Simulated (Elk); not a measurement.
**Momentum density of ZrO$_{2}$ (Fm-3m)**

```
Zr O
1.0
     0.00000    2.53500    2.53500
     2.53500    0.00000    2.53500
     2.53500    2.53500    0.00000
Zr O
1 2
Direct
  0.00000 0.00000 0.00000
  0.25000 0.25000 0.25000
  0.75000 0.75000 0.75000
```

The conventional cell has a = 5.070 Å, b = 5.070 Å, c = 5.070 Å, α = 90.00°, β = 90.00°, γ = 90.00°. Around Zr (atom 1) lie 8 O at 2.20 Å. Around O (atom 2) lie 4 Zr at 2.20 Å.

Computed, not measured; unless marked otherwise by PBEsol, all-electron APW+lo in Elk 11.2.3 with local patches, scalar-relativistic. k mesh 8×8×8, Fermi-Dirac smearing of 0.027 eV, RKmax 7.5. Cell and positions are as listed in the database, not relaxed.

The momentum density of the 24 electrons in bands (cores left out) is summed up to 8 bohr⁻¹ and integrated over planes: J(p) = ∬ ρ(p) d²p⊥, in electrons a cell per bohr⁻¹, impulse approximation, no correlation correction.

Question: What are the directional profiles (Cartesian directions)?

Answer: 

| p (bohr⁻¹) | J[100] | J[110] | J[111] |
| --- | --- | --- | --- |
| 0.00 | 9.453 | 9.432 | 9.531 |
| 0.25 | 9.291 | 9.249 | 9.411 |
| 0.50 | 8.502 | 8.604 | 8.649 |
| 0.75 | 7.240 | 7.349 | 7.169 |
| 1.00 | 5.675 | 5.620 | 5.321 |
| 1.25 | 3.962 | 3.850 | 3.934 |
| 1.50 | 2.331 | 2.298 | 2.566 |
| 1.75 | 1.403 | 1.413 | 1.394 |
| 2.00 | 0.925 | 0.943 | 0.846 |
| 2.25 | 0.660 | 0.668 | 0.644 |
| 2.50 | 0.512 | 0.488 | 0.497 |
| 2.75 | 0.386 | 0.372 | 0.387 |
| 3.00 | 0.283 | 0.294 | 0.304 |
| 3.25 | 0.223 | 0.240 | 0.230 |
| 3.50 | 0.189 | 0.197 | 0.194 |
| 3.75 | 0.170 | 0.167 | 0.178 |
| 4.00 | 0.152 | 0.143 | 0.148 |

Question: How many electrons have |p| along the first direction under 4 bohr⁻¹, and how large is the anisotropy?

Answer: Twice the area under J[100] is 23.28 (the cutoff trims the planes, and the coarse grid in p adds an error of a per cent or so) of 24; the rest lies at higher momentum, in the tails that orthogonality to the cores and any tightly bound shells give, or beyond the cutoff. Against J[100], the largest difference is J[111] − J[100] near p = 1.00, -0.354, or -3.7 % of J(0).

Caveats: the listed cell is idealised, measured hot or off later refinements; this form is stable only when hot or under pressure; cold crystals distort or take another structure; this read-out of Elk was held against a second program or published values on a few crystals only.

Time and hardware: the Elk run behind this (3 atoms in its input, one SCF iteration) took 37 s of wall time on 2 threads of Arm Neoverse V2. The command was `OMP_NUM_THREADS=2 elk`. The host was shared, so the time is rough.
